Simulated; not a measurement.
# Zn (P6_3/mmc): further runs, part 2 of 2

Earlier steps stand in the parts before.

## Step 4: Single point, RPBE, collinear spin, program default start, 14.41 Å³/atom (volume scaled by 0.94)

Input file input.yaml:

```yaml
crystal:
  lattice:
    - [2.6154949103, 0.0, 0.0]
    - [-1.3077474551, 2.2650850358, 0.0]
    - [0.0, 0.0, 4.8646246159]
  atoms:
    - { symbol: Zn, position_ang: [1.307747455, 0.755028345, 3.648468462] }
    - { symbol: Zn, position_ang: [0.0, 1.510056691, 1.216156154] }
hamiltonian:
  xc: rpbe
  pseudopotentials: { kind: nc, accuracy: standard, xc_functional: lda }
magnetization:
  spin_polarized: true
kpoints:
  mp_grid: { grid: [11, 11, 6] }
scf:
  occupations: { method: cold, width: 0.1 }
output:
  forces: true
  stress: true
  eigenvalues: true
```

Potentials or basis: PseudoDojo standard (LDA files).

Command:

```bash
$ dft run input.yaml --threads 1 --pin off --max-ram 2560MiB --backend cpu --events-out ev --progress --plain --runs-dir out
```

It took 11 s on 1 thread of Arm Neoverse V1, shared host; peak memory 0.47 GiB.

It converged, with:

| Item | Value |
| --- | --- |
| Free energy | -11391.3819 eV |
| Pressure | 10.8 GPa |
| Band gap on the k mesh | none (metal or under the smearing width) |
| Net moment | 0.00 μB per cell |
| Absolute moment | 0.00 μB per cell |

Caveat: the potentials were made for another functional, which shifts forces and pressure.

## Step 5: Single point, RPBE, collinear spin, program default start, 14.72 Å³/atom (volume scaled by 0.96)

Input file input.yaml:

```yaml
crystal:
  lattice:
    - [2.6339144954, 0.0, 0.0]
    - [-1.3169572477, 2.2810368644, 0.0]
    - [0.0, 0.0, 4.8988836645]
  atoms:
    - { symbol: Zn, position_ang: [1.316957248, 0.760345621, 3.674162748] }
    - { symbol: Zn, position_ang: [0.0, 1.520691243, 1.224720916] }
hamiltonian:
  xc: rpbe
  pseudopotentials: { kind: nc, accuracy: standard, xc_functional: lda }
magnetization:
  spin_polarized: true
kpoints:
  mp_grid: { grid: [11, 11, 6] }
scf:
  occupations: { method: cold, width: 0.1 }
output:
  forces: true
  stress: true
  eigenvalues: true
```

Command:

```bash
$ dft run input.yaml --threads 1 --pin off --max-ram 2560MiB --backend cpu --events-out ev --progress --plain --runs-dir out
```

Wall time 13 s (1 thread of Arm Neoverse V1, shared host); peak memory 0.47 GiB.

It converged, with:

```
Free energy            : -11391.4188 eV
Pressure               : 8.5 GPa
Band gap on the k mesh : none (metal or under the smearing width)
Net moment             : 0.00 μB per cell
Absolute moment        : 0.00 μB per cell
```

Caveat: the potentials were made for another functional, which shifts forces and pressure.

## Step 6: Single point, RPBE, collinear spin, program default start, 15.02 Å³/atom (volume scaled by 0.98)

Input file input.yaml:

```yaml
crystal:
  lattice:
    - [2.652079997, 0.0, 0.0]
    - [-1.3260399985, 2.2967686502, 0.0]
    - [0.0, 0.0, 4.9326701367]
  atoms:
    - { symbol: Zn, position_ang: [1.326039999, 0.76558955, 3.699502603] }
    - { symbol: Zn, position_ang: [0.0, 1.5311791, 1.233167534] }
hamiltonian:
  xc: rpbe
  pseudopotentials: { kind: nc, accuracy: standard, xc_functional: lda }
magnetization:
  spin_polarized: true
kpoints:
  mp_grid: { grid: [11, 11, 6] }
scf:
  occupations: { method: cold, width: 0.1 }
output:
  forces: true
  stress: true
  eigenvalues: true
  write_density: true
  write_potential: true
  elf: true
  volumetric_format: npy
```

Potentials or basis: PseudoDojo standard (LDA files).

Command:

```bash
$ dft run input.yaml --threads 1 --pin off --max-ram 2560MiB --backend cpu --events-out ev --progress --plain --runs-dir out
```

Wall time 17 s (1 thread of Arm Neoverse V1, shared host); peak memory 0.47 GiB.

It converged, with:

```
Free energy            : -11391.4477 eV
Pressure               : 6.6 GPa
Band gap on the k mesh : none (metal or under the smearing width)
Net moment             : 0.00 μB per cell
Absolute moment        : 0.00 μB per cell
```

Caveat: the potentials were made for another functional, which shifts forces and pressure.

## Step 7: Single point, RPBE, collinear spin, program default start, 15.33 Å³/atom

Input file input.yaml:

```yaml
crystal:
  lattice:
    - [2.67, 0.0, 0.0]
    - [-1.335, 2.3122878281, 0.0]
    - [0.0, 0.0, 4.966]
  atoms:
    - { symbol: Zn, position_ang: [1.335, 0.770762609, 3.7245] }
    - { symbol: Zn, position_ang: [0.0, 1.541525219, 1.2415] }
hamiltonian:
  xc: rpbe
  pseudopotentials: { kind: nc, accuracy: standard, xc_functional: lda }
magnetization:
  spin_polarized: true
kpoints:
  mp_grid: { grid: [11, 11, 6] }
scf:
  occupations: { method: cold, width: 0.1 }
output:
  forces: true
  stress: true
  eigenvalues: true
  write_density: true
  write_potential: true
  elf: true
  volumetric_format: npy
```

Command:

```bash
$ dft run input.yaml --threads 1 --pin off --max-ram 2560MiB --backend cpu --events-out ev --progress --plain --runs-dir out
```

Run time: 17 s. Hardware: 1 thread of Arm Neoverse V1, shared host; peak memory 0.47 GiB.

It converged, with:

- Free energy: -11391.4693 eV
- Pressure: 4.8 GPa
- Band gap on the k mesh: none (metal or under the smearing width)
- Net moment: 0.00 μB per cell
- Absolute moment: 0.00 μB per cell

Caveat: the potentials were made for another functional, which shifts forces and pressure.

## Step 8: Single point, RPBE, collinear spin, program default start, 15.64 Å³/atom (volume scaled by 1.02)

Input file input.yaml:

```yaml
crystal:
  lattice:
    - [2.6876826345, 0.0, 0.0]
    - [-1.3438413173, 2.3276014388, 0.0]
    - [0.0, 0.0, 4.9988883757]
  atoms:
    - { symbol: Zn, position_ang: [1.343841317, 0.775867146, 3.749166282] }
    - { symbol: Zn, position_ang: [0.0, 1.551734293, 1.249722094] }
hamiltonian:
  xc: rpbe
  pseudopotentials: { kind: nc, accuracy: standard, xc_functional: lda }
magnetization:
  spin_polarized: true
kpoints:
  mp_grid: { grid: [11, 11, 6] }
scf:
  occupations: { method: cold, width: 0.1 }
output:
  forces: true
  stress: true
  eigenvalues: true
  write_density: true
  write_potential: true
  elf: true
  volumetric_format: npy
```

Command:

```bash
$ dft run input.yaml --threads 1 --pin off --max-ram 2560MiB --backend cpu --events-out ev --progress --plain --runs-dir out
```

It took 17 s on 1 thread of Arm Neoverse V1, shared host; peak memory 0.48 GiB.

The run converged. Its results:

```yaml
Free_energy: -11391.4846 eV
Pressure: 3.2 GPa
Band_gap_on_the_k_mesh: none (metal or under the smearing width)
Net_moment: 0.00 μB per cell
Absolute_moment: 0.00 μB per cell
```

Caveat: the potentials were made for another functional, which shifts forces and pressure.

## Step 9: Single point, RPBE, collinear spin, program default start, 15.94 Å³/atom (volume scaled by 1.04)

Input file input.yaml:

```yaml
crystal:
  lattice:
    - [2.7051356082, 0.0, 0.0]
    - [-1.3525678041, 2.3427161574, 0.0]
    - [0.0, 0.0, 5.0313495994]
  atoms:
    - { symbol: Zn, position_ang: [1.352567804, 0.780905386, 3.7735122] }
    - { symbol: Zn, position_ang: [0.0, 1.561810772, 1.2578374] }
hamiltonian:
  xc: rpbe
  pseudopotentials: { kind: nc, accuracy: standard, xc_functional: lda }
magnetization:
  spin_polarized: true
kpoints:
  mp_grid: { grid: [11, 11, 6] }
scf:
  occupations: { method: cold, width: 0.1 }
output:
  forces: true
  stress: true
  eigenvalues: true
```

Potentials or basis: PseudoDojo standard (LDA files).

Command:

```bash
$ dft run input.yaml --threads 1 --pin off --max-ram 2560MiB --backend cpu --events-out ev --progress --plain --runs-dir out
```

It took 13 s on 1 thread of Arm Neoverse V1, shared host; peak memory 0.49 GiB.

Results (log left out):

| Quantity | Value |
| --- | --- |
| Free energy | -11391.4942 eV |
| Pressure | 1.8 GPa |
| Band gap on the k mesh | none (metal or under the smearing width) |
| Net moment | 0.00 μB per cell |
| Absolute moment | 0.00 μB per cell |

Caveat: the potentials were made for another functional, which shifts forces and pressure.

## Step 10: Single point, RPBE, collinear spin, program default start, 16.25 Å³/atom (volume scaled by 1.06)

Input file input.yaml:

```yaml
crystal:
  lattice:
    - [2.7223662359, 0.0, 0.0]
    - [-1.3611831179, 2.3576383187, 0.0]
    - [0.0, 0.0, 5.0633972761]
  atoms:
    - { symbol: Zn, position_ang: [1.361183118, 0.785879439, 3.797547957] }
    - { symbol: Zn, position_ang: [0.0, 1.571758879, 1.265849319] }
hamiltonian:
  xc: rpbe
  pseudopotentials: { kind: nc, accuracy: standard, xc_functional: lda }
magnetization:
  spin_polarized: true
kpoints:
  mp_grid: { grid: [11, 11, 6] }
scf:
  occupations: { method: cold, width: 0.1 }
output:
  forces: true
  stress: true
  eigenvalues: true
```

Command:

```bash
$ dft run input.yaml --threads 1 --pin off --max-ram 2560MiB --backend cpu --events-out ev --progress --plain --runs-dir out
```

It took 13 s on 1 thread of Arm Neoverse V1, shared host; peak memory 0.5 GiB.

Results (log left out):

* Free energy: -11391.4987 eV
* Pressure: 0.6 GPa
* Band gap on the k mesh: none (metal or under the smearing width)
* Net moment: 0.00 μB per cell
* Absolute moment: 0.00 μB per cell

Caveat: the potentials were made for another functional, which shifts forces and pressure.

## Step 11: Equation of state, RPBE, collinear spin, zero start

Potentials or basis: PseudoDojo LDA.

This step only gathers the single runs of the series.

What came out:

| Property | Result |
| --- | --- |
| Equilibrium volume | 16.40 Å³/atom (rough: see the caveat) |
| Bulk modulus at fixed shape and positions | 60 GPa (rough) |

Energy against volume, from the lowest point:
```
volume (Å³/atom)  energy (meV/atom)
          14.410              58.39
          14.716              39.96
          15.023              25.54
          15.330              14.70
          15.636               7.06
          15.943               2.26
          16.249               0.00
```

Caveat: the potentials were made for another functional, which shifts forces and pressure; the minimum lies near or beyond the end of the volumes run; the cell was scaled at fixed shape and fractional positions, which overstates the stiffness of a crystal with free parameters, most of all of layers and chains.

## Step 12: Overview

```tsv
task	level	potentials or basis	spin	cell	cutoff (eV)	smearing	other keys	gap on the mesh (eV)	pressure (GPa)
ladder of functionals	BPBE+D4	built-in PAW	off	volume scaled by 1.08	420	fermi-dirac 0.15 eV	scf.mixing.algorithm = anderson; scf.mixing.beta = 0.5	none	-10.2
projected density of states	rPW86-PBE+D3(BJ)-ATM	built-in PAW earlier set	off	volume scaled by 1.08	800	tetrahedron	scf.n_extra_bands = 16	none	-4.8
equation of state	RPBE	PseudoDojo LDA	collinear, zero start	as given	1143	cold 0.1 eV	-	-	-
```

Alike in all rows: k mesh 11 × 11 × 6.

Caveats: pairwise dispersion overbinds metals, which lowers pressure and volume (some runs); the PAW data sets come from PBE, with cores solved anew for the run's functional, which leaves a small shift of forces and pressure (some runs); the dispersion damping was fitted for another functional or another form of the correction (some runs); with tetrahedron occupations forces and stress needn't match the slope of the energy (some runs); the potentials were made for another functional, which shifts forces and pressure (some runs); the minimum lies near or beyond the end of the volumes run (some runs); the cell was scaled at fixed shape and fractional positions, which overstates the stiffness of a crystal with free parameters, most of all of layers and chains (some runs).

Absolute energies hang on the potentials; compare differences alone.
